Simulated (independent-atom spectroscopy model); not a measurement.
Photoelectron survey of Bi₂O₃

Material: Bi₂O₃, density 9.176 g/cm³ (from a cell in the Crystallography Open Database). Peak areas are calculated for a homogeneous solid (computed cross sections, dipole angular factors, TPP-2M paths, tabulated binding energies of the elements, no chemical shifts). The TPP-2M gap parameter is set to 0, which shortens the paths if the solid is an insulator. At this photon energy non-dipole terms are ignored and TPP-2M is extrapolated. Listed are full shells bound by more than 14 eV, with kinetic energy above 150 eV and area above 1 % of the strongest (a doublet is listed only if both partners pass the cuts on binding and kinetic energy, and then whole if its stronger partner passes 1 %); Auger lines and the 2s levels of N, O and F are left out, and shallow levels are bands in real solids.

Conditions: photon energy 9251.7 eV, 54.7° between source and analyser.

Peaks as binding energy (eV) (assignment, relative intensity): 23.8 (Bi 5d5/2, 3.1), 26.9 (Bi 5d3/2, 2.4), 92.6 (Bi 5p3/2, 6.5), 119.0 (Bi 5p1/2, 3.9), 157.0 (Bi 4f7/2, 2.8), 159.3 (Bi 5s, 3.7), 162.3 (Bi 4f5/2, 2.3), 440.1 (Bi 4d5/2, 22.9), 464.0 (Bi 4d3/2, 17.7), 532.0 (O 1s, 2.9), 678.8 (Bi 4p3/2, 31.8), 805.2 (Bi 4p1/2, 18.4), 939.0 (Bi 4s, 15.2), 2580.0 (Bi 3d5/2, 87.9), 2688.0 (Bi 3d3/2, 66.8), 3177.0 (Bi 3p3/2, 100.0), 3696.0 (Bi 3p1/2, 52.1), 3999.0 (Bi 3s, 36.5).

Question: How do the shares of the listed intensity compare with the atomic fractions?

Answer: Bi: 99.4 % of the intensity, 40.0 % of the atoms; O: 0.6 % of the intensity, 60.0 % of the atoms. Subshell cross sections and mean free paths differ from peak to peak.
